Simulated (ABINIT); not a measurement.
Crystal: TiPd.

```
Pd Ti
1.0
     3.18000    0.00000    0.00000
     0.00000    3.18000    0.00000
     0.00000    0.00000    3.18000
Pd Ti
1 1
Direct
  0.00000 0.00000 0.00000
  0.50000 0.50000 0.50000
```

```yaml
Program: ABINIT 10.8.3 (patched build)
Task: single point
Functional: PBE
Potentials_or_basis: JTH PAW PBE v2.0
Cutoff: 599 eV
k_mesh: 8 × 8 × 8
Occupations: fermi-dirac, width 0.05 eV
Spin: no spin polarisation
```

On this cell: pressure -0.3 GPa; largest force zero by symmetry; band gap on the k mesh none (metal or under the smearing width).

The same run follows on a disturbed copy (atoms moved at random, drawn with an rms of 0.05 Å):

```
Pd Ti
1.0
     3.18000    0.00000    0.00000
     0.00000    3.18000    0.00000
     0.00000    0.00000    3.18000
Pd Ti
1 1
Direct
  0.98753 0.00347 0.00229
  0.51128 0.49984 0.50092
```

Question: What changes?

Answer: The energy (extrapolated to zero smearing) moves by +4.5 meV/atom; pressure 0.0 GPa; largest force 0.238 eV/Å; band gap on the k mesh none (metal or under the smearing width).

Forces on the atoms (eV/Å):
```
Pd   0.235 -0.035 -0.012
Ti  -0.235  0.035  0.012
```

Stress tensor (GPa, compression positive):
```
-0.05 -0.03 -0.01
-0.03  0.07  0.01
-0.01  0.01  0.07
```

Timing: of two timed runs behind this (PBE single point; inputs of 2 atoms), the shorter took 38 s of wall time and the longer 4.9 min, on one thread of Arm Neoverse V2. Launch command: `abinit run.abi > log 2>&1`. The hosts were shared with other jobs.
